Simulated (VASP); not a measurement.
# Band structure: k-point groups that do not divide the ranks

KPAR splits the MPI ranks into groups of one size, so it has to divide their number.

Each of these inputs has this fault, where another one for the same material works.

| Material | Functional | What happens |
|---|---|---|
| WS₂, P6_3/mmc (no. 194) | r2SCAN | stops |
| MoS₂, sheet | r2SCAN | stops |
| CdI₂, sheet | LDA | stops |
| Bi₂Te₃, sheet | LDA | stops |
| Ga₂O₃, C2/m (no. 12) | PBEsol | stops |

VASP's message in the first such case: «M_divide: can not subdivide 8 nodes by 7».

The input for WS₂ that works:

INCAR:
```
METAGGA = R2SCAN
LSORBIT = True
MAGMOM = 0 0 0 0 0 0 0 0 0 0 0 0 0 0 0 0 0 0
LORBIT = 11
ISMEAR = 0
SIGMA = 0.03
LWAVE = False
LCHARG = False
NBANDS = 84
PREC = Accurate
LASPH = True
LREAL = False
ALGO = Normal
EDIFF = 1E-6
NELM = 200
GGA_COMPAT = False
ENCUT = 300
EFERMI = MIDGAP
LMAXMIX = 4
LMIXTAU = True
KPAR = 8
```

KPOINTS:
```
Automatic mesh
0
Gamma
  7 7 2
  0 0 0
```

KPOINTS_OPT:
```
path GMKGALHA,LM,KH
12
line-mode
reciprocal
 0.0000000000  0.0000000000  0.0000000000  G
 0.5000000000  0.0000000000  0.0000000000  M

 0.5000000000  0.0000000000  0.0000000000  M
 0.3333333333  0.3333333333  0.0000000000  K

 0.3333333333  0.3333333333  0.0000000000  K
 0.0000000000  0.0000000000  0.0000000000  G

 0.0000000000  0.0000000000  0.0000000000  G
 0.0000000000  0.0000000000  0.5000000000  A

 0.0000000000  0.0000000000  0.5000000000  A
 0.5000000000  0.0000000000  0.5000000000  L

 0.5000000000  0.0000000000  0.5000000000  L
 0.3333333333  0.3333333333  0.5000000000  H

 0.3333333333  0.3333333333  0.5000000000  H
 0.0000000000  0.0000000000  0.5000000000  A

 0.5000000000  0.0000000000  0.5000000000  L
 0.5000000000  0.0000000000  0.0000000000  M

 0.3333333333  0.3333333333  0.0000000000  K
 0.3333333333  0.3333333333  0.5000000000  H
```

POSCAR:
```
WS2
1.0
    3.1800000000      0.0000000000      0.0000000000
   -1.5900000000      2.7539607840      0.0000000000
    0.0000000000      0.0000000000     12.5000000000
W S
2 4
Direct
    0.6666666667      0.3333333333      0.7500000000
    0.3333333333      0.6666666667      0.2500000000
    0.6666666667      0.3333333333      0.3750000000
    0.3333333333      0.6666666667      0.8750000000
    0.6666666667      0.3333333333      0.1250000000
    0.3333333333      0.6666666667      0.6250000000
```

Commands:
```
cat potpaw_PBE.64/W_sv/POTCAR potpaw_PBE.64/S/POTCAR > POTCAR
mpirun -np 8 vasp_ncl > vasp.out
```

Changes against the working input:
```
- KPAR = 8
+ KPAR = 7
```

The faulty run was also given a lower NELM, to keep it short.
